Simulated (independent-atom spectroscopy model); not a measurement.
Line intensities are computed for a thin foil, without absorption or detector efficiency. Only a fixed set of main lines is modelled (Kα, Kβ; from Sc Lℓ, Lη, Lα, Lβ1-4,6,15, Lγ1-3; from Gd Mα and Mβ, which are rough), and Siegbahn partners within 80 eV are merged at their weighted mean. Lines under 0.5 % are left out. Conditions: 80 keV beam, spectrum up to 10 keV.

Q: Every element of the compound shows at least one peak. Which elements are present, and in what ratio?

| energy (keV) | relative intensity |
| --- | --- |
| 0.446 | 6.6 |
| 0.454 | 2.2 |
| 0.511 | 26.2 |
| 0.518 | 9.1 |
| 0.590 | 2.3 |
| 1.979 | 100.0 |
| 2.052 | 38.6 |
| 4.950 | 60.2 |
| 5.427 | 7.9 |
| 8.041 | 2.4 |
| 9.167 | 50.5 |

In this model the signal per atom, relative to the largest, is 0.602 for the peak at 4.950, 1.00 for the peak at 1.979.

A: VIr. Assignments: 0.446 V Lℓ, 0.454 V Lη, 0.511 V Lα1,2, 0.518 V Lβ1, 0.590 V Lβ3,4, 1.979 Ir Mα1,2, 2.052 Ir Mβ, 4.950 V Kα1,2, 5.427 V Kβ1,3, 8.041 Ir Lℓ, 9.167 Ir Lα1,2. Intensity over signal per atom gives V 60.2/0.602 ≈ 100, Ir 100.0/1.00 ≈ 100, in the ratio 1 : 1.
